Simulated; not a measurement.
**YbAl3: the effect of functional**

Crystal: YbAl3.

```xyz
4
Lattice="4.2045 0.0000 0.0000 0.0000 4.2045 0.0000 0.0000 0.0000 4.2045" Properties=species:S:1:pos:R:3 pbc="T T T"
Yb    0.0000    0.0000    0.0000
Al    2.1022    0.0000    2.1022
Al    2.1022    2.1022    0.0000
Al    0.0000    2.1022    2.1022
```

The cell comes from a database or a generator and needn't be the stable form of this composition.

The cell isn't the ideal one: volume scaled by 0.94.

Alike in all runs:

```yaml
Program: an electronic-structure code
Task: single point
Potentials_or_basis: built-in PAW
k_mesh: 6 × 6 × 6
Occupations: fermi-dirac, width 0.05 eV
Spin: collinear spin, ferromagnetic start
Starting_moments: "[1.0, 0.0, 0.0, 0.0] μB"
```

Question: One run gave: pressure -0.2 GPa. Which functional did it use?
A. LDA
B. PBEsol
C. r2SCAN

Answer: C.

| functional | cutoff | pressure (GPa) |
| --- | --- | --- |
| LDA | 420 eV (not typed: the program's choice for these potentials) | -3.5 |
| PBEsol | 420 eV (not typed: the program's choice for these potentials) | -1.2 |
| r2SCAN | 500 eV (not typed: the program's choice for these potentials) | -0.2 |

Caveats: the PAW data sets come from PBE, with cores solved anew for the run's functional, which leaves a small shift of forces and pressure; the starting moments weren't kept; the magnetic or orbital state may not be the lowest (some runs).

Wall-clock times with 4 atoms in the input: PBEsol single point, 3.3 s on 2 threads of Arm Neoverse V2; LDA single point, 4.2 s on one thread of Intel Xeon at 2.3 GHz; r2SCAN single point, 8.3 s on 2 threads of Arm Neoverse V2. This isn't a like-for-like benchmark. The hosts were shared with other jobs. The program was a development build.
